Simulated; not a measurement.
A (001) slab of Hf$_{3}$N$_{2}$ (R-3m (No. 166)), 10 planes, outer planes Hf (top) and Hf (bottom), with 10 atoms (Hf6N4) in a surface cell of A = 8.831 Å², as cut from the bulk:

```xyz
10
Lattice="3.1933 0.0000 0.0000 -1.5967 2.7655 0.0000 0.0000 0.0000 27.9024" Properties=species:S:1:pos:R:3 pbc="T T T"
Hf    0.0000    0.0000    7.5000
N     0.0000    1.8437    8.8128
Hf    1.5967    0.9218   10.0971
N     0.0000    0.0000   11.3813
Hf    0.0000    1.8437   12.6942
Hf    1.5967    0.9218   15.2082
N     0.0000    0.0000   16.5210
Hf    0.0000    1.8437   17.8053
N     1.5967    0.9218   19.0895
Hf    0.0000    0.0000   20.4024
```

Theory: DFT PBEsol, scalar-relativistic, plane waves, PAW. Settings: cutoff 420 eV, Γ-centred mesh 12×12×1 on the computed 10-atom cell, Gaussian smearing of 0.10 eV; no spin polarisation. The cell repeats along c with a dipole correction in the vacuum.

Against the same 10 atoms in the bulk, the slab as cut lies 2.838 eV higher and the relaxed slab 2.808 eV higher.

(1) Work out the surface energy before and after relaxation.

(2) What is the ideal work of this cut, per area?

Results:

(1) The slab has two faces, so γ = (E_slab − N·E_bulk)/(2A), the mean of both. As cut: 2.838/(2 × 8.831) = 0.1607 eV/Å², and 1 eV/Å² = 16.02 J/m², so γ = 2.57 J/m². Relaxed: 2.808/(2 × 8.831) = 0.1590 eV/Å² = 2.55 J/m². Relaxation recovers 1.1 % of the cost of cutting.

(2) Griffith's ideal work is 2γ: 5.15 J/m² if the new faces stay rigid, 5.09 J/m² if they relax. Other cuts parallel to this plane can cost less. One thickness was run, 10 planes, so γ can still shift with it.

The cut runs between two adjacent Hf planes, so it separates complete Hf–N–Hf–N–Hf blocks and leaves every Hf–N bond intact. What is lost is Hf–Hf bonding, largely of metallic d character. A relaxed surface energy of 2.55 J/m² shows that these blocks are held together far more strongly than the layers of a van der Waals solid, despite the layered stacking.

Relaxation recovers only 1.1 % of the cost. The outer Hf atoms form a close-packed plane and remain anchored to the N plane beneath by stiff, polar-covalent bonds, which probably leaves them little to gain by moving. The rigid and relaxed works of separation are therefore nearly the same, and the cost is mainly that of the broken interblock bonding itself.

Inversion makes the two faces equivalent, so the mean is also the energy of each individual face. It applies to clean Hf terminations; exposure to oxygen or nitrogen could change the surface energy substantially, since undercoordinated Hf binds both strongly.

Wall times, where recorded: PBEsol single point (2 runs, 5 to 10 atoms), 21 to 55 s each on one thread of Intel Xeon 6975P-C (Granite Rapids); PBEsol relaxation (10 atoms), 2.2 min on one thread of Intel Xeon 6975P-C (Granite Rapids); PBEsol cell relaxation (5 atoms), 8.6 min on 2 threads of Intel Xeon at 2.5 GHz (Skylake/Cascade Lake). Launch command of the longest: `dft run input.yaml --threads 2 --pin off --max-ram 5120MiB --backend cpu --events-out ev --progress --plain --runs-dir out`. This isn't a like-for-like benchmark. The hosts were shared with other jobs. The program was a development build.
